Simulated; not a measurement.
Ni: predicting SCF behaviour

We look at Ni: a measured crystal structure (space group Fm-3m), with 1 atom per cell. Source: COD entry 9012979; it may be a high-temperature, high-pressure or metastable form.

```
Ni
1.0
     0.00000    1.76715    1.76715
     1.76715    0.00000    1.76715
     1.76715    1.76715    0.00000
Ni
1
Cartesian
  0.0000 0.0000 0.0000
```

Numbers behind element symbols give the atom's place in this list.

Level of theory: DFT, PBE, PAW, plane waves, scalar-relativistic in a development build ahead of 0.2.0.

| Item | Value |
| --- | --- |
| Plane-wave cutoff | 420 eV |
| k-point mesh | 11×11×11 (Γ-centred) |
| Occupations | Fermi–Dirac smearing, 0.1 eV |
| Valence electrons | 18 |
| Spin | collinear, starting moments Ni1 2.00 μB |

Site moments are integrals over atomic spheres and don't add up to the total.

The starting density is a sum of atomic densities. β is the mixing step of the charge; the magnetisation has a step of its own, which the program sets unless it is named.

A small moment in a metal is sensitive to the mesh and the smearing. With one magnetic atom in the cell its copies can only be parallel; orders in a larger cell may lie lower. Only one magnetic start was run, with no search, so the state need not be the lowest.

Default run: converged in 9 iterations, spin-polarised, site moments Ni1 0.63 μB, total 0.59 μB per cell, no gap on the k-mesh. The search for lower states is off, and runs that name a mixer don't switch to direct minimisation.

**Question.** Outcome with Fermi–Dirac width 0.001 eV, no switch to direct minimisation (limit 60 iterations)?

**Answer.** Converged in 10 iterations: free energy shifted by +28.0 meV/atom, zero-width estimate shifted by +0.6 meV/atom, pressure -3.0 GPa against -2.5.

**Question.** Outcome with linear mixing, β 1.0, Kerker (limit 60 iterations)?

**Answer.** Not converged after 60 iterations. The run falls into a cycle of 2 steps and the residual stays around 5e+02 eV: the energy estimate swings by 50 eV, as each step overshoots and the next one undoes it.

**Question.** What happens with fixed occupations (limit 60 iterations)?

**Answer.** Input refused. inconsistent input (scf.occupations.method, magnetization): a σ = 0 step fill (method: fixed, or a smearing width below the step floor) with no hard lock on the total moment puts the same N_el/2 bands in each spin channel, which gives a total moment of zero, but the starting moments sum to +2.0000 μB; [...]

**Question.** Rank these settings by the iterations they needed, fewest first.
A. direct minimisation
B. default SCF settings
C. Broyden, β 0.5, preconditioner local Kerker

**Answer.** B (9), A (13), C (14).

Cost: 5 of the runs behind this (1 unconverged or failed) lasted 1.6 to 14 s of wall time each (median 2.1 s), on 2 threads (processor not recorded).
